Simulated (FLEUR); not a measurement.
# LaBi (Fm-3m) in FLEUR: a series of runs

The runs below take LaBi through equation of state, with PBE.

Everything below comes from runs of FLEUR MaX-R8.1 (later development tree). Logs are shortened: lines on timing, memory, paths and dates and some standing lists are left out, and cuts for length are marked.

**The experiment to reproduce.**

“Tuning the electronic and the crystalline structure of LaBi by pressure”, 2016, arxiv:1607.03560 reports, for a powder of LaBi: bulk modulus 52 ± 1 GPa.

The runs below are set against these values where they give the same quantity.

## 1. The structure

Symmetry: Fm-3m, No. 225, cubic system. Conventional cell: a = 6.565 Å, b = 6.565 Å, c = 6.565 Å, α = 90.00°, β = 90.00°, γ = 90.00°. Bi (site symmetry m-3m) is surrounded by 6 La at 3.28 Å. La (site symmetry m-3m) has 6 Bi at 3.28 Å as nearest neighbours.

## 2. Equation of state, PBE, 33.25 Å³/atom (volume scaled by 0.94)

inp.xml reads:

```xml
<?xml version="1.0" encoding="UTF-8" standalone="no"?>
<fleurInput fleurInputVersion="0.39">
   <comment>
      LaBi                                                                                                
   </comment>
   <calculationSetup>
      <cutoffs Kmax="4.1" Gmax="12.7" GmaxXC="12.7" numbands="0"/>
      <scfLoop itmax="60" minDistance="0.00001" maxIterBroyd="15" imix="Anderson" alpha="0.05" precondParam="0.0" spinf="2.0" sdNocoIR="T"/>
      <coreElectrons ctail="T" frcor="F" kcrel="0" coretail_lmax="0"/>
      <xcFunctional name="pbe" relativisticCorrections="F"/>
      <magnetism jspins="1"/>
      <soc l_soc="F" theta="0.0" phi="0.0" spav="F"/>
      <expertModes spex="0" secvar="F"/>
      <geometryOptimization l_f="F" forcealpha="1.0" forcemix="BFGS" epsdisp="0.0005" epsforce="0.0002"/>
      <ldaU l_linMix="F" mixParam="0.05" spinf="1.0"/>
   </calculationSetup>
   <cell>
      <bzIntegration valenceElectrons="32.0" mode="hist" fermiSmearingEnergy="0.00183747">
         <kPointListSelection listName="default-1"/>
         <!-- k-points included here -->
         <xi:include xmlns:xi="http://www.w3.org/2001/XInclude" href="kpts.xml"> </xi:include>
      </bzIntegration>
      <!-- symmetry operations included here -->
      <xi:include xmlns:xi="http://www.w3.org/2001/XInclude" href="sym.xml"> </xi:include>
      <bulkLattice scale="0.9795861087">
         <bravaisMatrix>
            <row-1>    0.0000000000000000     6.2030260039994998     6.2030260039994998</row-1>
            <row-2>    6.2030260039994998     0.0000000000000000     6.2030260039994998</row-2>
            <row-3>    6.2030260039994998     6.2030260039994998     0.0000000000000000</row-3>
         </bravaisMatrix>
      </bulkLattice>
   </cell>
   <atomSpecies>
      <species name="Bismuth (Bi)" element="Bi" atomicNumber="83">
         <mtSphere radius="2.66" gridPoints="879" logIncrement="0.015"/>
         <atomicCutoffs lmax="11" lnonsphr="8"/>
         <electronConfig flipSpins="F">
            <coreConfig>(1s1/2) (2s1/2) (2p1/2) (2p3/2) (3s1/2) (3p1/2) (3p3/2) (4s1/2) (3d3/2) (3d5/2) (4p1/2) (4p3/2) (5s1/2) (4d3/2) (4d5/2) (4f5/2) (4f7/2)</coreConfig>
            <valenceConfig>(5p1/2) (5p3/2) (6s1/2) (5d3/2) (5d5/2) (6p1/2) (6p3/2)</valenceConfig>
            <stateOccupation state="(6p1/2)" spinUp="0.500000" spinDown="0.500000"/>
            <stateOccupation state="(6p3/2)" spinUp="1.000000" spinDown="1.000000"/>
         </electronConfig>
         <energyParameters s="6" p="6" d="5" f="5"/>
         <lo type="SCLO" l="1" n="5" eDeriv="0"/>
         <lo type="SCLO" l="1" n="5" eDeriv="1"/>
         <lo type="SCLO" l="0" n="6" eDeriv="2"/>
         <lo type="SCLO" l="2" n="5" eDeriv="2"/>
         <lo type="SCLO" l="3" n="5" eDeriv="2"/>
      </species>
      <species name="Lanthanum (La)" element="La" atomicNumber="57">
         <mtSphere radius="2.66" gridPoints="879" logIncrement="0.015"/>
         <atomicCutoffs lmax="11" lnonsphr="8"/>
         <electronConfig flipSpins="F">
            <coreConfig>(1s1/2) (2s1/2) (2p1/2) (2p3/2) (3s1/2) (3p1/2) (3p3/2) (4s1/2) (3d3/2) (3d5/2) (4p1/2) (4p3/2) (4d3/2) (4d5/2)</coreConfig>
            <valenceConfig>(5s1/2) (5p1/2) (5p3/2) (6s1/2) (5d3/2) (5d5/2)</valenceConfig>
            <stateOccupation state="(5d3/2)" spinUp="0.200000" spinDown="0.200000"/>
            <stateOccupation state="(5d5/2)" spinUp="0.300000" spinDown="0.300000"/>
         </electronConfig>
         <energyParameters s="6" p="5" d="5" f="4"/>
         <lo type="SCLO" l="0" n="5" eDeriv="0"/>
         <lo type="HELO" l="1" n="6" eDeriv="0"/>
         <lo type="HELO" l="1" n="6" eDeriv="1"/>
         <lo type="SCLO" l="2" n="5" eDeriv="2"/>
         <lo type="SCLO" l="3" n="4" eDeriv="2"/>
      </species>
   </atomSpecies>
   <atomGroups>
      <atomGroup species="Bismuth (Bi)">
         <relPos label="                   1">1.000/2.000 1.000/2.000 1.000/2.000</relPos>
         <force calculate="T" relaxXYZ="TTT"/>
      </atomGroup>
      <atomGroup species="Lanthanum (La)">
         <relPos label="                   2">.0000000000 .0000000000 .0000000000</relPos>
         <force calculate="T" relaxXYZ="TTT"/>
      </atomGroup>
   </atomGroups>
   <output dos="F" band="F" slice="F">
      <checks vchk="F" cdinf="F"/>
      <bandDOS minEnergy="-.5*Htr" maxEnergy="0.5*Htr" sigma="0.015" storeEVData="T"/>
      <vacuumDOS vacdos="F" integ="F" star="F" nstars="0" locx1="0.0" locy1="0.0" locx2="0.0" locy2="0.0" nstm="0" tworkf="0.0"/>
      <unfoldingBand unfoldBand="F" supercellX="1" supercellY="1" supercellZ="1"/>
      <plotting iplot="0" polar="F">
         <plot TwoD="T" vec1="  1.0  0.0  0.0" vec2="  0.0  1.0  0.0" vec3="  0.0  0.0  1.0" zero="  0.0  0.0  0.0" file="plot"/>
      </plotting>
      <chargeDensitySlicing numkpt="0" minEigenval="0.0" maxEigenval="0.0" nnne="0" pallst="F"/>
      <specialOutput eonly="F"/>
      <moessbauerParams electricFieldGradient="T" isomerShift="T" coreHyperfine="T" valenceHyperfine="T"/>
      <magneticCircularDichroism mcd="F" energyLo="-10.0" energyUp="0.0"/>
   </output>
  <!-- We include the file relax.xml here to enable relaxations (see documentation) -->
  <xi:include xmlns:xi="http://www.w3.org/2001/XInclude" href="relax.xml"> <xi:fallback/> </xi:include>
</fleurInput>
```

Potentials or basis: all-electron, FLAPW.

Run with:

```sh
inpgen -f crystal.txt -profile fastHighL
# inp.xml edited to the form shown
fleur_MPI
```

Standard output:

```text
Welcome to FLEUR        (www.flapw.de)
      MaX-Release 8.1          (www.max-centre.eu)

 ========== k-point set info ==========
 Selected k-point list: default-1
 k-point list type: mesh
 7 x 7 x 7
 Number of k points: 20

 ------------Calculation Setup---------------------------
 Number of MPI-tasks      :            1
 Number of PE/node        :            1
 Number of OMP-threads    :            1
 Most efficient MPI parallelization for:
           1           2           4           5          10          20
 Additional eigenvalue parallelization possible
 Number of basis functions:          604
 Approximate size of matrices (H+S) per k-point:         0.005 GB
 --------------------------------------------------------
 Iteration:     1   Distance:       8.99818377 me/bohr^3
 Iteration:     2   Distance:       8.47397306 me/bohr^3
 Iteration:     3   Distance:       2.66703317 me/bohr^3
 Iteration:     4   Distance:       0.52426238 me/bohr^3
 Iteration:     5   Distance:       0.36412678 me/bohr^3
 Iteration:     6   Distance:       0.13542714 me/bohr^3
 Iteration:     7   Distance:       0.06012887 me/bohr^3
 Iteration:     8   Distance:       0.02699095 me/bohr^3
 Iteration:     9   Distance:       0.00858074 me/bohr^3
 Iteration:    10   Distance:       0.00513500 me/bohr^3
 Iteration:    11   Distance:       0.00096258 me/bohr^3
 Iteration:    12   Distance:       0.00027394 me/bohr^3
 Iteration:    13   Distance:       0.00024089 me/bohr^3
 Iteration:    14   Distance:       0.00002429 me/bohr^3
 Iteration:    15   Distance:       0.00000110 me/bohr^3

 ********************************************************************
 Run finished successfully
 Stop message:
   all done
 ********************************************************************
```

out.xml (last iteration):

```text
<iteration numberForCurrentRun="   15" overallNumber="   15">
         <energyParameters units="Htr">
            <atomicEP atomType="1" spin="1" branch="6s" branchLowest="-5.25" branchHighest="0.52" value="-0.0454865829"/>
            <atomicEP atomType="1" spin="1" branch="6p" branchLowest="-2.97" branchHighest="1.36" value="0.2601228067"/>
            <atomicEP atomType="1" spin="1" branch="5d" branchLowest="-15.22" branchHighest="-0.41" value="-0.4140619321"/>
            <atomicEP atomType="1" spin="1" branch="5f" branchLowest="-5.06" branchHighest="1.86" value="0.6076882242"/>
            <loAtomicEP atomType="1" spin="1" branch="5p" branchLowest="-24.45" branchHighest="-2.97" value="-3.0463016554"/>
            <loAtomicEP atomType="1" spin="1" branch="5p" branchLowest="-24.45" branchHighest="-2.97" value="-3.0463016554"/>
            <loAtomicEP atomType="1" spin="1" branch="6s" branchLowest="-5.25" branchHighest="0.52" value="-0.0454865829"/>
            <loAtomicEP atomType="1" spin="1" branch="5d" branchLowest="-15.22" branchHighest="-0.41" value="-0.4505948809"/>
            <loAtomicEP atomType="1" spin="1" branch="5f" branchLowest="-5.06" branchHighest="1.86" value="0.6076744177"/>
            <atomicEP atomType="2" spin="1" branch="6s" branchLowest="-0.71" branchHighest="2.97" value="0.2572747910"/>
            <atomicEP atomType="2" spin="1" branch="5p" branchLowest="-6.74" branchHighest="0.03" value="-0.2379374616"/>
            <atomicEP atomType="2" spin="1" branch="5d" branchLowest="-3.21" branchHighest="1.18" value="0.3395971457"/>
            <atomicEP atomType="2" spin="1" branch="4f" branchLowest="-9.99" branchHighest="0.49" value="0.4199621504"/>
            <loAtomicEP atomType="2" spin="1" branch="5s" branchLowest="-9.18" branchHighest="-0.71" value="-0.8537463035"/>
            <heloAtomicEP atomType="2" spin="1" branch="6p" branchLowest="2.45" branchHighest="2.45" value="2.4519257221"/>
            <heloAtomicEP atomType="2" spin="1" branch="6p" branchLowest="2.45" branchHighest="2.45" value="2.4519257221"/>
            <loAtomicEP atomType="2" spin="1" branch="5d" branchLowest="-3.21" branchHighest="1.18" value="0.3384280730"/>
            <loAtomicEP atomType="2" spin="1" branch="4f" branchLowest="-9.99" branchHighest="0.49" value="0.4170067921"/>
         </energyParameters>
         <eigenvalues>
            <eigenvaluesAt spin="1" ikpt="1" k_x="0.00000000" k_y="0.00000000" k_z="0.00000000">
                      -2.9734573761       -2.9734573761       -2.9734573761       -0.8523960969       -0.4568408523
                      -0.4568408523       -0.4545955027       -0.4545955027       -0.4545955027       -0.2517011641
                      -0.2517011641       -0.2517011641       -0.0482060525        0.3535531500        0.3535531500
                       0.3535531500        0.3879804007        0.3879804007        0.3879804007        0.4125786589
                       0.4207589461        0.4207589461        0.4290561902        0.4290561902        0.4290561902
            </eigenvaluesAt>
            <eigenvaluesAt spin="1" ikpt="2" k_x="0.00000000" k_y="0.00000000" k_z="0.14285714">
                      -2.9734574294       -2.9734573963       -2.9734573963       -0.8522341067       -0.4570129300
                      -0.4570129300       -0.4545940346       -0.4545427537       -0.4545427537       -0.2551799377
                      -0.2513402152       -0.2513402152       -0.0399913495        0.3109564151        0.3295072061
                       0.3295072061        0.3893814897        0.3962698361        0.3962698361        0.4200132408
                       0.4240745935        0.4240745935        0.4291541855        0.4316970474        0.4316970474
            </eigenvaluesAt>
            <eigenvaluesAt spin="1" ikpt="3" k_x="0.00000000" k_y="0.00000000" k_z="0.28571429">
                      -2.9734574738       -2.9734573335       -2.9734573335       -0.8518691124       -0.4574090651
                      -0.4574090651       -0.4545949122       -0.4544101448       -0.4544101448       -0.2623700481
                      -0.2505252139       -0.2505252139       -0.0208728666        0.2548130246        0.2979173168
[... 52 lines left out ...]
            <state n="4" l="1" j="0.5" energy="-7.1845687894" weight="1.0000000000"/>
            <state n="4" l="1" j="1.5" energy="-6.5556311579" weight="2.0000000000"/>
            <state n="4" l="2" j="1.5" energy="-3.2811630474" weight="2.0000000000"/>
            <state n="4" l="2" j="2.5" energy="-3.1720793456" weight="3.0000000000"/>
         </coreStates>
         <allElectronCharges>
            <spinDependentCharge spin="1" total="140.0000000" interstitial="4.5483961" mtSpheres="135.4516039"/>
            <totalCharge value="139.9999999977"/>
         </allElectronCharges>
         <moessbauerParams unitsHFF="kG" unitsIS="e/bohr^3" unitsEFG="Htr/bohr^2">
            <coreIsomerShift atomType="1" isTotal="3261214.05277">
               <shell n="1" l="0" isomerShift="2672182.33885"/>
               <shell n="2" l="0" isomerShift="416471.15008"/>
               <shell n="2" l="1" isomerShift="34144.39820"/>
               <shell n="3" l="0" isomerShift="96614.75636"/>
               <shell n="3" l="1" isomerShift="8898.73572"/>
               <shell n="4" l="0" isomerShift="25125.23666"/>
               <shell n="3" l="2" isomerShift="0.00373"/>
               <shell n="4" l="1" isomerShift="2289.08171"/>
               <shell n="5" l="0" isomerShift="5488.35042"/>
               <shell n="4" l="2" isomerShift="0.00105"/>
               <shell n="4" l="3" isomerShift="0.00000"/>
            </coreIsomerShift>
            <coreIsomerShift atomType="2" isTotal="360070.08151">
               <shell n="1" l="0" isomerShift="310338.19335"/>
               <shell n="2" l="0" isomerShift="38437.79380"/>
               <shell n="2" l="1" isomerShift="1251.90090"/>
               <shell n="3" l="0" isomerShift="7892.23840"/>
               <shell n="3" l="1" isomerShift="281.26797"/>
               <shell n="4" l="0" isomerShift="1807.02114"/>
               <shell n="3" l="2" isomerShift="0.00007"/>
               <shell n="4" l="1" isomerShift="61.66587"/>
               <shell n="4" l="2" isomerShift="0.00002"/>
            </coreIsomerShift>
            <isomerShift atomType="1" nucleusRadius="0.0001402" averageDensity="3261817.87645"/>
            <isomerShift atomType="2" nucleusRadius="0.0001223" averageDensity="360397.79152"/>
            <electricFieldGradient atomType="1" VXX="0.00000" VYY="0.00000" VZZ="0.00000" asymParam="0.00000">
            </electricFieldGradient>
            <electricFieldGradient atomType="2" VXX="0.00000" VYY="0.00000" VZZ="0.00000" asymParam="0.00000">
            </electricFieldGradient>
         </moessbauerParams>
         <totalEnergy                                    value="   -30078.8607246337" units="Htr">
            <sumOfEigenvalues                            value="   -18603.4813076673">
               <coreElectrons value="-18579.5109607970"/>
               <valenceElectrons value="-23.9703468703"/>
            </sumOfEigenvalues>
            <densityCoulombPotentialIntegral value="-52151.4192667074"/>
            <densityEffectivePotentialIntegral value="-52940.0190279144"/>
            <chargeDenXCDenIntegral value="-602.9426479228"/>
            <FockExchangeEnergyValence value="0.0000000000"/>
            <FockExchangeEnergyCore value="0.0000000000"/>
            <atomTypeDependentContributions atomType="1">
               <electronNucleiInteractionDifferentMTs value="27341.4921497820"/>
               <MadelungTerm value="-41.4529107940"/>
            </atomTypeDependentContributions>
            <atomTypeDependentContributions atomType="2">
               <electronNucleiInteractionDifferentMTs value="10318.9300924041"/>
               <MadelungTerm value="-34.8710106243"/>
            </atomTypeDependentContributions>
            <tkbTimesEntropy value="0.0001127683"/>
            <freeEnergy value="-30078.8608374021"/>
            <extrapolationTo0K value="-30078.8607810179"/>
         </totalEnergy>
         <densityConvergence units="me/bohr^3">
            <chargeDensity spin="1" distance="0.0000010993"/>
         </densityConvergence>
      </iteration>
```

It took 47 s on 1 thread of Arm Neoverse V1, shared host; peak memory 0.07 GiB.

What came out:

| Quantity | Value |
| --- | --- |
| Free energy | -818487.5001 eV |
| Band gap on the k mesh | none (metal or under the smearing width) |
| Valence electrons inside the program's atomic spheres | Bi 19.17; La 8.29 (radii Bi 2.66, La 2.66 bohr) |

Caveat: spin-orbit coupling is left out, which moves the levels of the heavy elements.

[end of part 1 of 2]
